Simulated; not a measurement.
The system is FeO.

```xyz
2
Lattice="-1.6021 1.6021 2.0834 1.6021 -1.6021 2.0834 1.6021 1.6021 -2.0834" Properties=species:S:1:pos:R:3 pbc="T T T"
Fe    0.0000    0.0000    0.0000
O     0.0000    0.0000    2.0834
```

The cell comes from a database or a generator and needn't be the stable form of this composition.

Base run:

- Program: an electronic-structure code
- Functional: r2SCAN
- Potentials or basis: all-electron LAPW, scalar-relativistic
- Cutoff: 376 eV
- Density cutoff: 1504 eV
- Basis error allowed: 0.001 eV/atom
- k mesh: 12 × 12 × 12
- Occupations: fermi-dirac, width 0.05 eV
- Spin: collinear spin, ferromagnetic start
- Starting moments: [3.0, 0.0] μB

Its results: pressure -11.8 GPa; net moment 4.00 μB per cell; site moments Fe +3.65; O +0.27 μB.

Task: After a change of settings the same cell gave: pressure -16.2 GPa; net moment 4.00 μB per cell; site moments Fe +3.59; O +0.31 μB. Which change was it?
A. functional from r2SCAN to LDA
B. functional from r2SCAN to PBEsol; potentials or basis from all-electron LAPW, scalar-relativistic to all-electron LAPW, non-relativistic
C. functional from r2SCAN to PBEsol

Result: C.

Caveats: a cell with one magnetic atom can't hold antiferromagnetic order, which such compounds often take.

Not every run made on this cell is shown here.

Wall-clock times with 2 atoms in the input: PBEsol single point, 11 s; PBEsol band structure (3 runs), 28 to 37 s each; LDA band structure, 88 s; r2SCAN band structure, 16 min. They ran on 2 threads of various AMD EPYC, Arm Neoverse and Intel Xeon processors. Each time covers all that its run computed. The hosts were shared, and the program was a development build.
